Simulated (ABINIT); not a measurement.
NbRu:

```xyz
2
Lattice="2.3289 -1.6371 0.0000 2.3289 1.6371 0.0000 -0.0145 0.0000 4.2371" Properties=species:S:1:pos:R:3 pbc="T T T"
Ru    2.3217    0.0000    2.1185
Nb    0.0000    0.0000    0.0000
```

The cell comes from a database or a generator and needn't be the stable form of this composition.

Base run:

| Property | Result |
| --- | --- |
| Program | ABINIT 10.8.3 (patched build) |
| Functional | RPBE |
| Potentials or basis | JTH PAW PBE v2.0 |
| Cutoff | 517 eV |
| k mesh | 10 × 10 × 6 |
| Occupations | fermi-dirac, width 0.05 eV |
| Spin | no spin polarisation |

Its results: band gap on the k mesh none (metal or under the smearing width); pressure 0.5 GPa.

Problem. After a change of settings the same cell gave: band gap on the k mesh none (metal or under the smearing width); pressure -8.4 GPa. Which change was it?
A. functional from RPBE to AM05
B. functional from RPBE to BLYP
C. functional from RPBE to SCAN
D. functional from RPBE to r2SCAN

Solution. C.

Caveats: the PAW data sets were made with another functional, which shifts forces and pressure a little.

Runs at the PBE level aren't shown here.

Run times: 10 timed runs behind this (inputs of 2 atoms) needed 79 s to 4.9 min of wall time each (median 82 s), on one thread of Arm Neoverse V2. Among them: RPBE single point, 80 s; BLYP single point, 81 s; r2SCAN single point, 4.3 min; SCAN single point, 4.9 min. This isn't a like-for-like benchmark. The hosts were shared with other jobs, which can slow a run.
